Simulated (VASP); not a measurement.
Set up this calculation in VASP 6.6.1, as the native input.

```yaml
Task: single point
Functional: PBE
Potentials_or_basis: VASP PAW PBE potentials, release 64 (Bi_d, Fe, O)
Cutoff: 520 eV
k_mesh: 5 × 5 × 5
Occupations: fermi-dirac, width 0.05 eV
Spin: collinear spin, ferromagnetic start
Starting_moments: "[0.0, 0.0, 3.0, 3.0, 0.0, 0.0, 0.0, 0.0, 0.0, 0.0] μB"
Hubbard_terms: Fe d U = 6 eV
Further_INCAR_settings: ALGO = Normal; EDIFF = 1e-07
```

The structure of FeBiO3 lies in POSCAR:

```
FeBiO3
1.0
    2.7938000000      1.6130011821      4.6223333333
   -2.7938000000      1.6130011821      4.6223333333
    0.0000000000     -3.2260023641      4.6223333333
Bi Fe O
2 2 6
Direct
    0.5000000000      0.5000000000      0.5000000000
    0.0000000000      0.0000000000      0.0000000000
    0.2788000000      0.2788000000      0.2788000000
    0.7788000000      0.7788000000      0.7788000000
    0.5577000000      0.1027000000      0.9767000000
    0.1027000000      0.9767000000      0.5577000000
    0.9767000000      0.5577000000      0.1027000000
    0.0577000000      0.4767000000      0.6027000000
    0.6027000000      0.0577000000      0.4767000000
    0.4767000000      0.6027000000      0.0577000000
```

The input as run:

INCAR

```
PREC     = Accurate       # precision mode
ENCUT    = 520            # plane-wave cutoff, eV
EDIFF    = 1E-7           # SCF threshold, eV
ISMEAR   = -1             # smearing method
SIGMA    = 0.05           # smearing width, eV
LREAL    = F              # projectors in reciprocal space
LASPH    = T              # aspherical terms in the spheres
NELM     = 150            # most SCF steps
ALGO     = Normal         # electronic algorithm
ISIF     = 2              # what is computed and relaxed
LWAVE    = F              # write WAVECAR
LCHARG   = T              # write CHGCAR
ISPIN    = 2              # spin polarisation
MAGMOM   = 0 0 3 3 0 0 0 0 0 0 # initial moments
LORBIT   = 11             # projections on sites
LMAXMIX  = 4              # l up to which the mixer works
LDAU     = T              # DFT+U
LDAUTYPE = 2            
LDAUL    = -1 2 -1        # shell
LDAUU    = 0 6 0          # U, eV
LDAUJ    = 0 0 0        
LDAUPRINT= 1            
GGA      = PE             # functional
LELF     = T              # ELF
LVHAR    = T
```

KPOINTS

```
regular mesh
0
Gamma
  5 5 5
```

Potentials or basis: VASP PAW PBE potentials, release 64 (Bi_d, Fe, O).

Command:

```bash
$ cat potpaw_PBE.64/Bi_d/POTCAR potpaw_PBE.64/Fe/POTCAR potpaw_PBE.64/O/POTCAR > POTCAR
$ mpirun -np 1 vasp_std > vasp.out
```

It gave:

```
Pressure                                              : 3.3 GPa
Largest force                                         : 0.412 eV/Å
Band gap on the k mesh                                : 2.19 eV, indirect (least direct gap 2.33 eV)
Net moment                                            : 10.00 μB per cell
Site moments                                          : Bi +0.01; Fe +4.47; O +0.16 μB
Valence electrons inside the program's atomic spheres : Bi 12.51; Fe 6.78; O 5.01
```

Caveat: spin-orbit coupling is left out, which as a rule narrows the gap of such compounds by several tenths of an eV; an odd mesh through Γ misses points on the zone boundary, where band edges often lie; only a ferromagnetic start was run, and an antiferromagnetic order may lie lower in energy.

It took 3.2 min on 1 thread of Intel(R) Xeon(R) 6975P-C (Granite Rapids), on a shared host, peak memory 0.42 GiB.
